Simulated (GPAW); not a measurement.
# GaAs (Imm2) in GPAW: convergence with smearing width (eV)

Aim: find how far smearing width (eV) must go before the results for GaAs settle, at r2SCAN. This setting moves, with any that are tied to it; all else stays.

Program: GPAW 26.7.0. These are calculated values, not measurements. Logs are shortened: lines on timing, memory, paths and dates and some standing lists are left out, and cuts for length are marked. The log counts tension as positive stress, the text compression.

## 1. Starting point

Symmetry: Imm2, No. 44, orthorhombic system. The conventional cell has a = 4.956 Å, b = 5.263 Å, c = 2.970 Å, α = 90.00°, β = 90.00°, γ = 90.00°. As (site symmetry mm2) has 4 Ga at 2.67 to 2.69 Å and 2 As at 2.97 Å as nearest neighbours. Around Ga (site symmetry mm2) lie 4 As at 2.67 to 2.69 Å and 2 Ga at 2.97 Å.

Measurements of this composition are mostly on another form, of space group No. 216.

## 2. With smearing width (eV) 0.5

The input, run.py:

```python
from ase.dft.bandgap import bandgap
from ase.io import read, write
from ase.units import GPa
from gpaw import GPAW, PW

atoms = read('POSCAR')

calc = GPAW(mode=PW(600),
            xc='MGGA_X_R2SCAN+MGGA_C_R2SCAN',
            kpts={'size': (8, 8, 8), 'gamma': True},
            occupations={'name': 'methfessel-paxton', 'order': 0, 'width': 0.5},
            nbands=11,
            convergence={'density': 1e-05, 'energy': 1e-05},
            maxiter=100,
            txt='gpaw.txt')
atoms.calc = calc
energy = atoms.get_potential_energy()
forces = atoms.get_forces()
stress = atoms.get_stress()
calc.write('gs.gpw')
write('result.traj', atoms)
print(f'Energy: {energy:.6f} eV')
print('Forces (eV/A):')
print(forces.round(4))
print('Stress (GPa):', (stress / GPa).round(3))
print('Fermi level:', round(calc.get_fermi_level(), 4), 'eV')
print(f'Gap: {bandgap(calc)[0]:.4f} eV, direct: {bandgap(calc, direct=True)[0]:.4f} eV')
```

The input, POSCAR:

```
GaAs
1.0
   -2.4780500000      2.6317040000      1.4848330000
    2.4780500000     -2.6317040000      1.4848330000
    2.4780500000      2.6317040000     -1.4848330000
As Ga
1 1
Direct
    0.9524160000      0.9524160000      0.0000000000
    0.6020630000      0.1020630000      0.5000000000
```

Potentials or basis: GPAW PAW data sets (gpaw-data 1.2.1), pw.

On the command line:

```console
OMP_NUM_THREADS=1 python run.py
```

gpaw.txt:

```text
__  _  _
 | _ |_)|_||  |
 |__||  | ||/\| - 26.7.0

Input parameters:
  mode=PW(ecut=600.0),
  convergence={'density': 1e-05, 'energy': 1e-05},
  kpts=MonkhorstPack(size=(8, 8, 8), gamma=True),
  maxiter=100,
  nbands=11,
  occupations=Occupations(name='methfessel-paxton', order=0, width=0.5),
  xc=XC(name='MGGA_X_R2SCAN+MGGA_C_R2SCAN')

Diagonalizing LCAO Hamiltonian
Converting LCAO to pw mode

       As

         Ga

Atoms  # Å, Bohr magnetons
|   | symbol |        x |         y |        z |    initial magnetic moments |
|---|--------|----------|-----------|----------|-----------------------------|
| 0 |     As | 0.000000 | -0.000000 | 2.828357 | ( 0.0000,  0.0000,  0.0000) |
| 1 |     Ga | 0.000000 |  2.631704 | 0.303093 | ( 0.0000,  0.0000,  0.0000) |

Unit cell  # Å
| periodic |         x |         y |         z |  lengths |     angles |
|----------|-----------|-----------|-----------|----------|------------|
|      yes | -2.478050 |  2.631704 |  1.484833 | 3.907854 | 101.290456 |
|      yes |  2.478050 | -2.631704 |  1.484833 | 3.907854 |  95.333813 |
|      yes |  2.478050 |  2.631704 | -1.484833 | 3.907854 | 135.337444 |

Number of symmetries: 4
Symmetry operations  # r_c * U_cc + t_c -> r_c
|   | kind |            matrix            |
|---|------|------------------------------|
| 0 |  σ   |  1, 1, 1,  0, 0,-1,  0,-1, 0 |
| 1 |  E   |  1, 0, 0,  0, 1, 0,  0, 0, 1 |
| 2 |  C2  |  0, 1, 0,  1, 0, 0, -1,-1,-1 |
| 3 |  σ   |  0, 0,-1,  1, 1, 1, -1, 0, 0 |

BZ-sampling:
  Number of BZ points: 512
  Number of IBZ points: 95

  Monkhorst-Pack size: [8, 8, 8]
  Monkhorst-Pack shift: [0.0625, 0.0625, 0.0625]

K-points  # in reciprocal-cell coordinates
|     |                                coordinates |     weight |
|-----|--------------------------------------------|------------|
|   0 | (  0.00000000,   0.00000000,   0.00000000) | 0.00195312 |
|   1 | (  0.12500000,  -0.12500000,  -0.12500000) | 0.00390625 |
|   2 | (  0.12500000,  -0.12500000,   0.00000000) | 0.00781250 |
|   3 | (  0.12500000,  -0.12500000,   0.12500000) | 0.00390625 |
|   4 | (  0.12500000,   0.00000000,  -0.12500000) | 0.00781250 |
|   5 | (  0.12500000,   0.00000000,   0.00000000) | 0.00781250 |
|   6 | (  0.12500000,   0.12500000,  -0.12500000) | 0.00390625 |
|   7 | (  0.25000000,  -0.25000000,  -0.25000000) | 0.00390625 |
|   8 | (  0.25000000,  -0.25000000,  -0.12500000) | 0.00781250 |
|   9 | (  0.25000000,  -0.25000000,   0.00000000) | 0.00781250 |
| ... |                                            |            |
|  94 | (  0.50000000,   0.50000000,   0.50000000) | 0.00195312 |

Plane wave coefficients: 1314
Cutoff: 600.0 eV

Spin-components: 1 (collinear spins)
Bands:           11
Projectors:      10
Spin-degeneracy: 2
Datatype:        complex128

Parallelization:
  kpt:    1
  domain: 1
  band:   1

Density:
  Valence electrons: 8.0
  Components: 1
  Grid points: [24 24 24]
  Charge: 0.0  # |e|

Potential:
  Grid points: [24 24 24]

species:
  As:
    name:    Arsenic
    Z:       33.0
    valence: 5
    core:    28
    charge:  0.0  # [|e|]
    compensation charges:
      type: gauss
      rc: 0.33  # [Å]
      lmax: 2
    cutoffs:
      filter: 1.87  # [Å]
      core: 2.96  # [Å]
    projectors
    | kind |    occ | energy [eV] | rcut [Å] |
    |------|--------|-------------|----------|
    |   4s |  2.000 |     -14.487 |    1.058 |
    |   4p |  3.000 |      -5.196 |    1.058 |
    |    s |        |      12.725 |    1.058 |
    |    p |        |      22.016 |    1.058 |
    |    d |        |       0.000 |    1.058 |

    Using partial waves for As as LCAO basis

  Ga:
    name:    Gallium
    Z:       31.0
    valence: 3
    core:    28
    charge:  0.0  # [|e|]
    compensation charges:
      type: gauss
      rc: 0.37  # [Å]
      lmax: 2
    cutoffs:
      filter: 2.06  # [Å]
      core: 4.17  # [Å]
    projectors
    | kind |    occ | energy [eV] | rcut [Å] |
    |------|--------|-------------|----------|
    |   4s |  2.000 |      -8.945 |    1.164 |
    |   4p |  1.000 |      -2.580 |    1.164 |
    |    s |        |      18.266 |    1.164 |
    |    p |        |      24.631 |    1.164 |
    |    d |        |       0.000 |    1.164 |

    Using partial waves for Ga as LCAO basis

Reference energy: -114387.645129  # eV

eigensolver:
  PPCG
  Converge bands: occupied
  niter=2

density mixing:
  MSR1-Mixer
  Pratt-step length: 0.05
  Maximum mixing coefficient: 0.75
  Old densities: 10
  SVD Regularization: 0.005
  Good broyden scale: 1.0
  Trust region scale: 1.0
  Backstep threshold: 4.0
  History deletion threshold: 6.0
  Fourier metric: weight=20.0, sigma=0.015

occupation numbers:
  Methfessel-Paxton:
    width: 0.5000  # eV
    order: 0

poisson solver:
  ecut: 4800.0  # eV

xc functional:
  name: MGGA_X_R2SCAN+MGGA_C_R2SCAN with 2 nearest neighbor stencil

convergence criteria:
- Maximum integral of absolute [dens]ity change: 1e-05 electrons / valence electron
- Maximum [total energy] change in last 3 cyles: 1e-05 eV / valence electron
- Maximum integral of absolute [eigenst]ate change: 4e-08 eV^2 / valence electron
maximum number of iterations: 100

SCF iterations
|iter     | |      energy | eigst |  dens |
|---------|-|-------------|-------|-------|
|iter:   1| |  -24.148782 | -0.83 |       |
|iter:   2| |  -23.296999 | -1.91 | -1.17 |
|iter:   3| |-10160132.824320 | +6.98 | -1.14 |
|iter:   4| |   -9.981642 | +2.48 | +2.86 |
|iter:   5| |  -23.253785 | +0.86 | -0.49 |
|iter:   6| |  -23.367520 | -1.34 | -1.11 |
|iter:   7| |  -23.359380 | -3.35 | -1.38 |
|iter:   8| |  -23.344225 | -3.51 | -1.48 |
|iter:   9| |  -23.340419 | -3.86 | -1.79 |
|iter:  10| |  -23.340125 | -4.75 | -2.31 |
|iter:  11| |  -23.340077 | -5.58 | -2.82 |
|iter:  12| |  -23.340073c| -6.99 | -3.50 |
|iter:  13| |  -23.340070c| -7.73c| -3.90 |
|iter:  14| |  -23.340071c| -8.12c| -4.86 |
|iter:  15| |  -23.340070c| -8.58c| -5.13c|

Converged in 15 steps
Energy contributions relative to reference atoms: (reference = -114387.645129)

Energy contributions:
  Kinetic:          11.819342
  Coulomb:          -9.786861
  Zero:             -0.119519
  External:          0.000000
  Xc:              -25.220407
  Entropy:          -0.065251
  Spinorbit:         0.000000
  ----------------------------
  Free energy:     -23.372696
  Extrapolated:    -23.340070

dipole moment: (-13.160120, -3.465704, 11.015798)  # |e|*Ang

Fermi level: 6.689
Eigenvalues  # (at kpt = [0.000, 0.000, 0.000])
| band index |      eig [eV] | occ [0-2] |
|------------|---------------|-----------|
|          0 |        -7.366 |     2.000 |
|          1 |         3.683 |     2.000 |
|          2 |         4.178 |     2.000 |
|          3 |         4.566 |     2.000 |
|          4 |        11.119 |     0.000 |
|          5 |        11.179 |     0.000 |
|          6 |        14.758 |     0.000 |
|          7 |        15.759 |     0.000 |
|          8 |        16.359 |     0.000 |
|          9 |        17.767 |     0.000 |
|         10 |        18.785 |     0.000 |

No gap
No difference between direct/indirect transitions

Forces  # eV/Ang
|        x |       y |        z |
|----------|---------|----------|
|  0.00000 | 0.00000 | -0.04220 |  # As   0
| -0.00000 | 0.00000 |  0.04220 |  # Ga   1

Stress tensor  # eV/Ang^3
|         x |         y |         z |
|-----------|-----------|-----------|
|  0.013058 |  0.000000 | -0.000000 |
|  0.000000 |  0.017131 | -0.000000 |
| -0.000000 | -0.000000 |  0.018870 |

# Writing to gs.gpw (mode='')
```

stdout:

```text
Energy: -23.340070 eV
Forces (eV/A):
[[ 0.      0.     -0.0422]
 [-0.      0.      0.0422]]
Stress (GPa): [ 2.092  2.745  3.023 -0.    -0.     0.   ]
Fermi level: 6.6894 eV
Gap: 0.0000 eV, direct: 0.0000 eV
```

Wall time 2 min (1 thread of Arm Neoverse V2, shared host); peak memory 0.26 GiB.

Results:

```yaml
Free_energy: -23.3727 eV
Pressure: -2.6 GPa
Largest_force: 0.042 eV/Å
Band_gap_on_the_k_mesh: none (metal or under the smearing width)
```

## 3. With smearing width (eV) 0.3

Changes to run.py since step 2:

```diff
@@ -10,3 +10,3 @@
             kpts={'size': (8, 8, 8), 'gamma': True},
-            occupations={'name': 'methfessel-paxton', 'order': 0, 'width': 0.5},
+            occupations={'name': 'methfessel-paxton', 'order': 0, 'width': 0.3},
             nbands=11,
```

POSCAR is that of step 2.

Potentials or basis: GPAW PAW data sets (gpaw-data 1.2.1), pw.

On the command line:

```console
OMP_NUM_THREADS=1 python run.py
```

It took 1.9 min on 1 thread of Arm Neoverse V2, shared host; peak memory 0.26 GiB.

What came out:

```
Free energy            : -23.3533 eV
Pressure               : -2.7 GPa
Largest force          : 0.035 eV/Å
Band gap on the k mesh : none (metal or under the smearing width)
```

## 4. With smearing width (eV) 0.2

Changes to run.py since step 3:

```diff
@@ -10,3 +10,3 @@
             kpts={'size': (8, 8, 8), 'gamma': True},
-            occupations={'name': 'methfessel-paxton', 'order': 0, 'width': 0.3},
+            occupations={'name': 'methfessel-paxton', 'order': 0, 'width': 0.2},
             nbands=11,
```

POSCAR is that of step 3.

On the command line:

```console
OMP_NUM_THREADS=1 python run.py
```

Run time: 2 min. Hardware: 1 thread of Arm Neoverse V2, shared host; peak memory 0.26 GiB.

The run converged. Its results:

```yaml
Free_energy: -23.3480 eV
Pressure: -2.8 GPa
Largest_force: 0.031 eV/Å
Band_gap_on_the_k_mesh: none (metal or under the smearing width)
```

## 5. With smearing width (eV) 0.15

Changes to run.py since step 4:

```diff
@@ -10,3 +10,3 @@
             kpts={'size': (8, 8, 8), 'gamma': True},
-            occupations={'name': 'methfessel-paxton', 'order': 0, 'width': 0.2},
+            occupations={'name': 'methfessel-paxton', 'order': 0, 'width': 0.15},
             nbands=11,
```

POSCAR is that of step 4.

On the command line:

```console
OMP_NUM_THREADS=1 python run.py
```

Run time: 2 min. Hardware: 1 thread of Arm Neoverse V2, shared host; peak memory 0.26 GiB.

It converged, with:

```yaml
Free_energy: -23.3461 eV
Pressure: -2.7 GPa
Largest_force: 0.029 eV/Å
Band_gap_on_the_k_mesh: none (metal or under the smearing width)
```

## 6. With smearing width (eV) 0.1

Changes to run.py since step 5:

```diff
@@ -10,3 +10,3 @@
             kpts={'size': (8, 8, 8), 'gamma': True},
-            occupations={'name': 'methfessel-paxton', 'order': 0, 'width': 0.15},
+            occupations={'name': 'methfessel-paxton', 'order': 0, 'width': 0.1},
             nbands=11,
```

POSCAR is that of step 5.

Potentials or basis: GPAW PAW data sets (gpaw-data 1.2.1), pw.

On the command line:

```console
OMP_NUM_THREADS=1 python run.py
```

It took 2 min on 1 thread of Arm Neoverse V2, shared host; peak memory 0.26 GiB.

The run converged. Its results:

| Item | Value |
| --- | --- |
| Free energy | -23.3447 eV |
| Pressure | -2.7 GPa |
| Largest force | 0.027 eV/Å |
| Band gap on the k mesh | none (metal or under the smearing width) |

## 7. With smearing width (eV) 0.05

Changes to run.py since step 6:

```diff
@@ -10,3 +10,3 @@
             kpts={'size': (8, 8, 8), 'gamma': True},
-            occupations={'name': 'methfessel-paxton', 'order': 0, 'width': 0.1},
+            occupations={'name': 'methfessel-paxton', 'order': 0, 'width': 0.05},
             nbands=11,
```

POSCAR is that of step 6.

On the command line:

```console
OMP_NUM_THREADS=1 python run.py
```

Run time: 2.2 min. Hardware: 1 thread of Arm Neoverse V2, shared host; peak memory 0.26 GiB.

The run converged. Its results:

| Quantity | Value |
| --- | --- |
| Free energy | -23.3436 eV |
| Pressure | -2.7 GPa |
| Largest force | 0.022 eV/Å |
| Band gap on the k mesh | none (metal or under the smearing width) |

## 8. With smearing width (eV) 0.025

Changes to run.py since step 7:

```diff
@@ -10,3 +10,3 @@
             kpts={'size': (8, 8, 8), 'gamma': True},
-            occupations={'name': 'methfessel-paxton', 'order': 0, 'width': 0.05},
+            occupations={'name': 'methfessel-paxton', 'order': 0, 'width': 0.025},
             nbands=11,
```

POSCAR is that of step 7.

On the command line:

```console
OMP_NUM_THREADS=1 python run.py
```

Wall time 2.3 min (1 thread of Arm Neoverse V2, shared host); peak memory 0.26 GiB.

The run converged. Its results:

```
Free energy            : -23.3432 eV
Pressure               : -2.7 GPa
Largest force          : 0.017 eV/Å
Band gap on the k mesh : none (metal or under the smearing width)
```

## 9. With smearing width (eV) 0.01

Changes to run.py since step 8:

```diff
@@ -10,3 +10,3 @@
             kpts={'size': (8, 8, 8), 'gamma': True},
-            occupations={'name': 'methfessel-paxton', 'order': 0, 'width': 0.025},
+            occupations={'name': 'methfessel-paxton', 'order': 0, 'width': 0.01},
             nbands=11,
```

POSCAR is that of step 8.

Potentials or basis: GPAW PAW data sets (gpaw-data 1.2.1), pw.

On the command line:

```console
OMP_NUM_THREADS=1 python run.py
```

It took 2.3 min on 1 thread of Arm Neoverse V2, shared host; peak memory 0.26 GiB.

Results (log left out):

| Item | Value |
| --- | --- |
| Free energy | -23.3431 eV |
| Pressure | -2.7 GPa |
| Largest force | 0.015 eV/Å |
| Band gap on the k mesh | none (metal or under the smearing width) |

## 10. Result

```
smearing width (eV)  energy less the tightest run, at zero smearing (meV/atom)  pressure (GPa)  largest force (eV/Å)  SCF cycles  CPU time (s)  peak memory (GiB)
                0.5                                                       1.50           -2.62                 0.042          15           120               0.26
                0.3                                                      -0.15           -2.74                 0.035          15           120               0.26
                0.2                                                      -0.36           -2.75                 0.031          16           120               0.26
               0.15                                                      -0.33           -2.75                 0.029          16           120               0.26
                0.1                                                      -0.19           -2.74                 0.027          16           120               0.26
               0.05                                                      -0.04           -2.72                 0.022          17           130               0.26
              0.025                                                      -0.02           -2.70                 0.017          17           140               0.26
               0.01                                                       0.00           -2.70                 0.015          17           140               0.26
```

Against the tightest run, the energy stays within 1 meV/atom from 0.3 on; the pressure stays within 0.1 GPa from 0.5 on; the largest force stays within 0.005 eV/Å from 0.025 on. Narrower smearing needs a denser k mesh, so at a fixed mesh the narrowest width isn't the most accurate. The tightest run that finished is the yardstick and may itself not be fully converged.

Caveats: the PAW data sets were made with another functional, which shifts forces and pressure a little.
